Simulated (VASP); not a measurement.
Input of a VASP 6.6.1 run:

File INCAR:

```
PREC = Accurate ; ENCUT = 350
EDIFF = 1E-5 ; ISMEAR = 0
SIGMA = 0.03 ; LREAL = Auto
LASPH = True ; NELM = 120
ALGO = Normal ; ISIF = 2
LWAVE = False ; LCHARG = False
ISPIN = 2 ; MAGMOM = 0 0 0 0 0 0 0 0 0 0 0 0.6 -0.6 0.6 0 0 0 0 0 0.6 0 0 0
LORBIT = 11 ; NUPDOWN = 0
GGA = PS ; NBANDS = 67
KPAR = 4
```

The input KPOINTS:

```
Automatic mesh
0
Gamma
  2 3 3
```

Contents of POSCAR:

```
Si
1.0
    0.0000000000      8.1555000000      8.1555000000
    5.4370000000      0.0000000000      5.4370000000
    5.4370000000      5.4370000000      0.0000000000
Si
23
Direct
    0.0000000000      0.0000000000      0.5000000000
    0.0000000000      0.5000000000      0.0000000000
    0.0000000000      0.5000000000      0.5000000000
    0.3333330000      0.0000000000      0.0000000000
    0.3333330000      0.0000000000      0.5000000000
    0.3333330000      0.5000000000      0.0000000000
    0.3333330000      0.5000000000      0.5000000000
    0.6666670000      0.0000000000      0.0000000000
    0.6666670000      0.0000000000      0.5000000000
    0.6666670000      0.5000000000      0.0000000000
    0.6666670000      0.5000000000      0.5000000000
    0.0833333333      0.1250000000      0.1250000000
    0.0833333333      0.1250000000      0.6250000000
    0.0833333333      0.6250000000      0.1250000000
    0.0833333333      0.6250000000      0.6250000000
    0.4166663333      0.1250000000      0.1250000000
    0.4166663333      0.1250000000      0.6250000000
    0.4166663333      0.6250000000      0.1250000000
    0.4166663333      0.6250000000      0.6250000000
    0.7500003333      0.1250000000      0.1250000000
    0.7500003333      0.1250000000      0.6250000000
    0.7500003333      0.6250000000      0.1250000000
    0.7500003333      0.6250000000      0.6250000000
```

Potentials or basis: VASP PAW PBE potentials, release 64 (Si).

Run with:

```bash
$ cat potpaw_PBE.64/Si/POTCAR > POTCAR
$ mpirun -np 4 vasp_std > vasp.out
```

Task: Estimate the pressure.

Result: -1.1 GPa.

Task: What does it give for the largest force?

Result: 0.408 eV/Å.

Stress tensor (GPa, compression positive):
```
-1.23  0.03  0.03
 0.03 -1.09 -0.02
 0.03 -0.02 -1.09
```

Caveat: the moment is held away from its start; the PAW data sets were made with another functional, which shifts forces and pressure a little; the cell was measured hot, at 618 K; the total moment is fixed, so each spin has its own Fermi level.

Time and hardware: the PBEsol single point behind this (23 atoms in its input) took 2.7 min of wall time on 4 MPI ranks of Intel Xeon Platinum 8488C (Sapphire Rapids). The host was shared with other jobs, which can slow a run.
